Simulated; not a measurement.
## Structures of GeSe2: which is lowest?

Plane-wave DFT with scalar-relativistic PAW potentials, cutoff 420 eV, Γ-centred meshes chosen by cell and gap, Gaussian smearing with energies taken to zero width. Every cell was relaxed (cell and atoms) in a run of its own, within the symmetry of its start. Functional: LDA.

Relaxed structures (starts from databases or built by putting these elements on another compound's sites):
A. P6_422, 9 atoms in the computed cell, a = 6.793 Å, c = 7.405 Å; sites (symmetry × multiplicity) Ge 222 × 3, Se ..2 × 6; start: built
B. I-42d, 6 atoms in the computed cell, a = 5.533 Å, c = 9.856 Å; sites (symmetry × multiplicity) Ge -4.. × 4, Se .2. × 8; start: database

Question: Rank them by energy. Could pressure change the order?

Answer:
| structure | group | E − E(lowest) (meV/atom) | V (Å³/atom) | gap on mesh (eV) |
| --- | --- | --- | --- | --- |
| B | I-42d | 0.0 | 25.15 | 1.04 |
| A | P6_422 | 230 | 32.89 | 0.01 |

B is lowest, 230 meV/atom under A. The lowest is also the densest of these, so pressure wouldn't bring one of the others in at first order. Other structures may lie lower than all of these, and vibrations aren't counted.

Time and hardware: of two timed runs behind this (LDA cell relaxation; inputs of 6 to 9 atoms), the shorter took 2.3 min of wall time and the longer 4.1 min, on 1 to 2 threads of AMD EPYC (Zen 3) or virtual AMD Turin (Zen 5). The hosts were shared, and the program was a development build.
